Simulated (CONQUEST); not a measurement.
HfC under changes of volume

One of the cells (12.819 Å³/atom); the others are scaled copies at fixed shape and fractional positions:

```xyz
4
Lattice="3.3098 0.0000 0.0000 0.0000 3.3098 0.0000 0.0000 0.0000 4.6808" Properties=species:S:1:pos:R:3 pbc="T T T"
Hf    0.0000    0.0000    2.3404
Hf    1.6549    1.6549    0.0000
C     0.0000    0.0000    0.0000
C     1.6549    1.6549    2.3404
```

```yaml
Program: CONQUEST 1.3
Functional: PBEsol
Potentials_or_basis: PseudoDojo NC PBEsol, DZP, grid of 32 × 32 × 48 points
k_mesh: 8 × 8 × 6
Occupations: fermi-dirac, width 0.05 eV
Spin: no spin polarisation
```

```tsv
volume (Å³/atom)	energy over the lowest point (meV/atom)	pressure (GPa)
11.814	15.70	11.1
12.317	0.00	0.2
12.568	3.95	-5.1
12.819	15.76	-10.0
13.071	33.98	-13.8
13.322	?	?
```

Q: What does the run at 13.322 Å³/atom give?

A: Energy over the lowest point 58.70 meV/atom; pressure -17.5 GPa.

Worked out: A Birch-Murnaghan fit of order 3 (a polynomial in V^(-2/3)) to the other rows has its minimum at 12.31 Å³/atom with B0 = V·E''(V) = 246 GPa (rough, since the energies scatter). It gives 58.67 meV/atom at 13.322 Å³/atom, against the run's 58.70, and -dE/dV = -17.7 GPa, against -17.5.

Energies are extrapolated to zero smearing.

Caveats: the basis of atomic orbitals isn't converged, which shifts pressures, moduli and gaps; the run breaks the cell's symmetry a little (some runs).

Timing: 6 timed runs behind this (PBEsol equation of state) took 2.3 to 2.5 min of wall time each (median 2.4 min), on one thread of Intel Xeon 6975P-C (Granite Rapids). Launch command: `OMP_NUM_THREADS=1 Conquest`. The hosts were shared with other jobs.
